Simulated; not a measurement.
CuI: the effect of functional

CuI:

```
I Cu
1.0
     4.31000    0.00000    0.00000
    -2.15500    3.73257    0.00000
     0.00000    0.00000    7.09000
I Cu
2 2
Direct
  0.66667 0.33333 0.88500
  0.33333 0.66667 0.38500
  0.66667 0.33333 0.50000
  0.33333 0.66667 0.00000
```

Measurements of this composition are mostly on another form, of space group No. 216.

Alike in all runs:

```yaml
Program: an electronic-structure code
Task: band structure
Potentials_or_basis: all-electron LAPW, scalar-relativistic
Cutoff: 263 eV (chosen from the basis error)
Basis_error_allowed: 0.002 eV/atom
k_mesh: 7 × 7 × 4
Occupations: fermi-dirac, width 0.05 eV
Spin: no spin polarisation
```

```csv
functional,gap on the mesh (eV),pressure (GPa),largest force (eV/Å)
PBEsol,?,?,?
LDA,0.92,-5.0,0.11
r2SCAN,1.59,-1.6,0.14
```

Q: What does the run with functional PBEsol give?

A: gap on the mesh 0.99 eV; pressure -3.2 GPa; largest force 0.13 eV/Å.

Caveats: spin-orbit coupling is left out, which moves the levels of the heavy elements.

Wall times with 4 atoms in the input: PBEsol band structure, 41 s; LDA band structure, 41 s; r2SCAN band structure, 42 s. They ran on 2 threads of AMD EPYC 7R13 (Zen 3). This isn't a like-for-like benchmark. The hosts were shared with other jobs. The program was a development build.
